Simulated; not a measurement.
SnSb: from pressures at one cell to lattice constants

```xyz
2
Lattice="2.1534 1.2433 3.5737 -2.1534 1.2433 3.5737 0.0000 -2.4865 3.5737" Properties=species:S:1:pos:R:3 pbc="T T T"
Sn    0.0000    0.0000    0.0000
Sb    0.0000    0.0000    5.3606
```

The cell is COD entry 9013158, as deposited and not checked against the literature; nothing was relaxed. It is an old determination, and later ones may differ.

No spin–orbit coupling, which matters for the heavy atoms here.

All-electron LAPW, scalar-relativistic.

Numerical set-up: a Γ-centred 12×12×12 k mesh, Fermi–Dirac smearing of 0.05 eV, basis error target 0.5 meV/atom, no spin polarisation.

With PBE, a Birch–Murnaghan fit over five volumes gives V0 = 29.63 Å³/atom, B0 = 51.0 GPa and B0′ = 4.93. At the listed cell (28.70 Å³/atom) the functionals give these pressures:

| functional | P (GPa) |
| --- | --- |
| PBE | 1.76 |
| LDA | -2.36 |
| PBEsol | -1.03 |
| r²SCAN | 0.37 |

(1) Taking the stiffness at this cell, B = B0 + B0′P = 59.6 GPa, to hold for all functionals, estimate each one's zero-pressure volume for this shape.

## Answers

(1) Murnaghan's form from the cell, V0 = V (1 − B0′P/B)^(−1/B0′), gives LDA 27.68, PBEsol 28.23, r²SCAN 28.89 Å³/atom, against 29.63 for PBE; in length, LDA -2.2 %, PBEsol -1.6 %, r²SCAN -0.8 % from PBE. Each functional's own stiffness differs, by 20 to 30 % at times, and the shifts of volume are uncertain by as much.

Time and hardware: 8 timed runs behind this (inputs of 2 atoms) took 59 to 75 s of wall time each (median 65 s), on one thread of Arm Neoverse V1 (where recorded). Launch command of the longest: `dft run input.yaml --threads 1 --pin off --max-ram 2048MiB --backend cpu --events-out ev --progress --plain --runs-dir out`. Some hosts were shared, so the times are rough. The program was a development build.
